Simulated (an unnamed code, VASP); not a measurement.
**Two plane-wave programs on BaO**

The input INCAR:

```
SYSTEM = BaO
  ALGO = Normal
  EDIFF = 1E-7
  ENCUT = 520
  GGA = PE
  ISIF = 2
  ISMEAR = -1
  LASPH = .True.
  LCHARG = .False.
  LREAL = .False.
  LWAVE = .False.
  NBANDS = 24
  NELM = 60
  PREC = Accurate
  SIGMA = 0.05
```

File KPOINTS:

```
k-points
0
Gamma
  8 8 4
  0 0 0
```

File POSCAR:

```
BaO
1.0
    3.8935276414      0.0000000000      0.0000000000
   -1.9467638207      3.3718938478      0.0000000000
    0.0000000000      0.0000000000      6.7847068171
Ba O
2 2
Direct
    0.6666666667      0.3333333333      0.7500000000
    0.3333333333      0.6666666667      0.2500000000
    0.0000000000      0.0000000000      0.0000000000
    0.0000000000      0.0000000000      0.5000000000
```

Contents of input.yaml:

```yaml
crystal:
  lattice:
    - [3.8935276414, 0.0, 0.0]
    - [-1.9467638207, 3.3718938478, 0.0]
    - [0.0, 0.0, 6.7847068171]
  atoms:
    - { symbol: Ba, position: [0.6666666667, 0.3333333333, 0.75] }
    - { symbol: Ba, position: [0.3333333333, 0.6666666667, 0.25] }
    - { symbol: O, position: [0.0, 0.0, 0.0] }
    - { symbol: O, position: [0.0, 0.0, 0.5] }
hamiltonian:
  xc: pbe
  pseudopotentials: { kind: paw }
kpoints:
  mp_grid: { grid: [8, 8, 4] }
scf:
  occupations: { method: fermi_dirac, width: 0.05 }
output:
  forces: true
  stress: true
  eigenvalues: true
```

Change from the starting cell: volume scaled by 1.06.

Alike in both runs: task single point; functional PBE; k mesh 8 × 8 × 4; occupations fermi-dirac, width 0.05 eV; no spin polarisation.

|  | VASP | unnamed code |
| --- | --- | --- |
| version | VASP 6.6.1 | unnamed code |
| potentials or method | VASP PAW PBE potentials, release 64 (Ba_sv, O) | unnamed-code PAW |
| plane-wave cutoff (eV) | 520 | 420 |
| valence electrons in the cell | 32 | 32 |

|  | VASP | unnamed code | unnamed code less VASP |
| --- | --- | --- | --- |
| gap on the k mesh at the Fermi level (eV) | 2.36 | 2.48 | +0.121 |
| least direct gap on the mesh (eV) | 2.47 | 2.57 | +0.099 |
| pressure (GPa) | -2.4 | -3.7 | -1.34 |
| largest component of the traceless stress (GPa) | 0.39 | 0.34 | -0.047 |

The functional is the same, so the differences come from potentials, cutoffs and numerics.

Caveats: spin-orbit coupling is left out, which moves the levels of the heavy elements. A k mesh can miss the band edges.

Cost of the runs:

|  | VASP | unnamed code |
| --- | --- | --- |
| wall time | not given | 2 s |
| run on | 1 core | 2 threads |
| processor | AMD EPYC 7R43 (Zen 3) | Intel Xeon at 2.7 GHz |
| launch command | `mpirun -np 1 vasp_std > vasp.out` | `dft run input.yaml --threads 2 --pin off --max-ram 5120MiB --backend cpu --events-out ev --progress --plain --runs-dir out` |

Each run was timed once on a host shared with other jobs, which can slow it. A run may also have computed things that aren't shown. The unnamed code was a development build.
